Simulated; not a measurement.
Pressure against volume: RbLaS2

```cif
data_structure
_symmetry_space_group_name_H-M 'P 1'
_symmetry_Int_Tables_number 1
_cell_length_a 8.0357
_cell_length_b 8.0357
_cell_length_c 8.0357
_cell_angle_alpha 31.008
_cell_angle_beta 31.008
_cell_angle_gamma 31.008
_cell_volume 122.16
loop_
_atom_site_label
_atom_site_type_symbol
_atom_site_fract_x
_atom_site_fract_y
_atom_site_fract_z
_atom_site_occupancy
Rb1 Rb 0.00000 0.00000 0.00000 1
La1 La 0.50000 0.50000 0.50000 1
S1 S 0.23370 0.23370 0.23370 1
S2 S 0.76630 0.76630 0.76630 1
```

The runs use the primitive cell with vectors (2.148, 1.240, 7.643), (-2.148, 1.240, 7.643), (0.000, -2.480, 7.643) Å, to which the k mesh refers.

Structure: COD 4030785, as refined from experiment and not relaxed.

No spin–orbit coupling, which matters for the heavy atoms here.

All numbers are computed: DFT, PBE, all-electron LAPW, scalar-relativistic; DFT, PBE, PAW with the program's default frozen-core files, scalar-relativistic.

For LAPW: a Γ-centred 7×7×7 k mesh, Fermi–Dirac smearing of 0.01 eV, basis error target 0.5 meV/atom, no spin polarisation. PAW takes a cutoff of 420 eV at this cell. The runs share mesh, smearing and spin set-up. Plane-wave (PAW) pressures include the program's estimate of the Pulay term.

The cell above is scaled evenly, with fractional coordinates and shape held.

```
V/V(cell)  V (Å³/atom)  P, LAPW (GPa)  P, PAW (GPa)  gap on the k mesh, LAPW (eV)
   0.9500       29.014           3.40          3.39                          2.63
   0.9750       29.777           1.92          1.91                          2.65
   1.0000       30.541           0.62          0.61                          2.66
   1.0250       31.304          -0.52         -0.53                          2.68
   1.0500       32.068          -1.52         -1.53                          2.69
```

Task: What do Birch–Murnaghan fits to the pressures give?

Result: LAPW: V0 = 30.95 Å³/atom, B0 = 46 GPa, B0′ = 4.3; PAW: V0 = 30.94 Å³/atom, B0 = 46 GPa, B0′ = 4.3.

PAW's V0 lies -0.02 % from the all-electron value and its B0 0.0 %. With shape and internal coordinates held, B0 is an upper bound to the relaxed modulus.

Run times: 10 timed runs behind this (inputs of 4 atoms) took 8.3 to 70 s of wall time each (median 35 s), on one thread of Intel Xeon at 2.7 GHz (where recorded). Some hosts were shared, so the times are rough. The program was a development build.
